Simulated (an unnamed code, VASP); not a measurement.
# One calculation of Fe2Ge, two programs

The input INCAR:

```
SYSTEM = Fe2Ge
  ALGO = Normal
  EDIFF = 1E-6
  ENCUT = 520
  GGA = PE
  ISIF = 2
  ISMEAR = 0
  ISPIN = 2
  LASPH = .True.
  LCHARG = .True.
  LELF = .True.
  LMAXMIX = 4
  LORBIT = 11
  LREAL = .False.
  LVHAR = .True.
  LWAVE = .False.
  MAGMOM = 2.68 2.68 0
  NBANDS = 26
  NELM = 150
  PREC = Accurate
  SIGMA = 0.013
```

File KPOINTS:

```
k-points
0
Gamma
  2 2 3
  0 0 0
```

File POSCAR:

```
Fe2Ge
1.0
    4.1636340796      0.0000000000      0.0000000000
   -2.0818170398      3.6058128850      0.0000000000
    0.0000000000      0.0000000000      2.6264660000
Fe Ge
2 1
Direct
    1.0056666667      1.0143333333      0.9660000000
    0.6723333333      1.3476666667      0.9660000000
    0.3390000000      0.6810000000      0.4660000000
```

Input for the unnamed code:

```yaml
crystal:
  lattice:
    - [4.1636340796, 0.0, 0.0]
    - [-2.0818170398, 3.605812885, 0.0]
    - [0.0, 0.0, 2.626466]
  atoms:
    - { symbol: Fe, position: [1.0056666667, 1.0143333333, 0.966], spin: 2.68 }
    - { symbol: Fe, position: [0.6723333333, 1.3476666667, 0.966], spin: 2.68 }
    - { symbol: Ge, position: [0.339, 0.681, 0.466] }
basis:
  ecutwfc: 420
kpoints:
  mp_grid: { grid: [2, 2, 3] }
hamiltonian:
  xc: pbe
scf:
  occupations: { method: gaussian, width: 0.013 }
  lower_state_search: "off"
  mixing: { beta: 0.15, ndim: 1, preconditioner: local_kerker }
  max_iter: 88
output:
  forces: true
  stress: true
  eigenvalues: true
  populations: true
magnetization:
  spin_polarized: true
```

Alike in both runs: task single point; functional PBE; k mesh 2 × 2 × 3; occupations gaussian, width 0.013 eV; collinear spin.

```csv
,VASP,unnamed code
version,VASP 6.6.1,unnamed code
potentials or method,"VASP PAW PBE potentials, release 64 (Fe, Ge_d)","scalar-relativistic, plane waves, PAW"
plane-wave cutoff (eV),520,420
valence electrons in the cell,30,46
```

```csv
,VASP,unnamed code,unnamed code less VASP
gap on the k mesh at the Fermi level (eV),none,none,-
pressure (GPa),-5.0,-5.0,-0.02
largest component of the traceless stress (GPa),9.27,9.35,+0.078
net moment per atom (μB),1.50,1.50,0.000
size of the moment on the site where the two differ most (μB),0.11,0.10,-0.015
```

Site moments also hang on the region over which each program counts them. A gap of «none» marks a metal or a gap that the smearing closes. With one functional, cell and mesh, what is left measures potentials, basis and numerics. The two sets of potentials don't hold the same shells in valence. The unnamed code warned: «stability_check_not_made».

Caveats: the k mesh is coarse (spacing up to 0.87 Å⁻¹), so the values aren't converged.

Run times:

|  | unnamed code | VASP |
| --- | --- | --- |
| wall time | 15 s | not given |
| run on | 1 thread | 1 core |
| processor | not recorded | Intel Xeon Platinum 8488C (Sapphire Rapids) |
| launch command | `dft run input.yaml --threads 1 --pin off --max-ram 1331MiB --backend cpu --events-out ev --progress --plain --runs-dir out` | `mpirun -np 1 vasp_std > vasp.out` |

Each run was timed once on a shared host, so it is rough. A run may also have computed things that aren't shown. The unnamed code was a development build. These times show the scale of the cost.
